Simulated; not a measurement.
# MgPd: pressure against volume per atom

Results calculated with an electronic-structure code, not measured. Periodic Kohn-Sham DFT of a crystal at fixed atoms; pressure and stress are positive in compression; the energy is the free energy less that of spherical unpolarised free atoms; site moments are those in the method's own spheres, positive along +z.

Cell of the first row (space group Pm-3m, No. 221):
```
CELL_PARAMETERS angstrom
3.09600 0.00000 0.00000
0.00000 3.09600 0.00000
0.00000 0.00000 3.09600
ATOMIC_POSITIONS crystal
Mg 0.00000 0.00000 0.00000
Pd 0.50000 0.50000 0.50000
```

Settings of every row: method frozen-core PAW; functional PBE; relativity scalar; k mesh 10x10x10; filling fermi-dirac; smearing width 0.05 eV; wave cutoff 420 eV; paw set soft_2.

Atom start moment: 0 on all atoms.

```csv
row,volume per atom (Å³),pressure (GPa)
1,14.839,9.973
2,15.462,4.796
3,15.777,2.572
4,16.093,?
5,16.724,-2.821
```

Question: what pressure should row 4 give?

Worked fit of pressure. Take u = (V_r/V)^(2/3) − 1 with V_r = 15.619 Å³ an atom, which is twice the finite (Eulerian) strain; such expansions in the strain, on which the Birch-Murnaghan equation of state is built, carry the rest volume and the bulk modulus. The shown rows have u = 0.03474, 0.00676, -0.00669, -0.04455. Least squares give pressure = 3.6576 + 165.84 × u + 458.51 × u² GPa; a straight line predicts inner rows, each left out in turn, worse (root mean square 0.47 against 0.0072 GPa). The rows lie off it by 0.001, -0.004, 0.003, 0.000. The pressure vanishes at u = -0.0236, or V = 16.19 Å³ an atom, and there the bulk modulus at fixed shape and fractions is B = −V dP/dV = (2/3)(1 + u) dP/du = 93.9 GPa. The withheld row has u = -0.01973, so the fit gives 3.6576 + 165.84 × (-0.01973) + 458.51 × (-0.01973)² = 0.564 GPa.

The calculation gave 0.575 GPa. The fit lies 0.011 GPa (1.9 % of the value, 0.086 % of the column's range) below it; its largest miss of a shown row is 0.004 GPa.

Timing: 5 timed runs behind this (inputs of 2 atoms) needed 2.1 to 9.4 s of wall time each (median 2.7 s), on one thread (processor not recorded). The program was a development build.
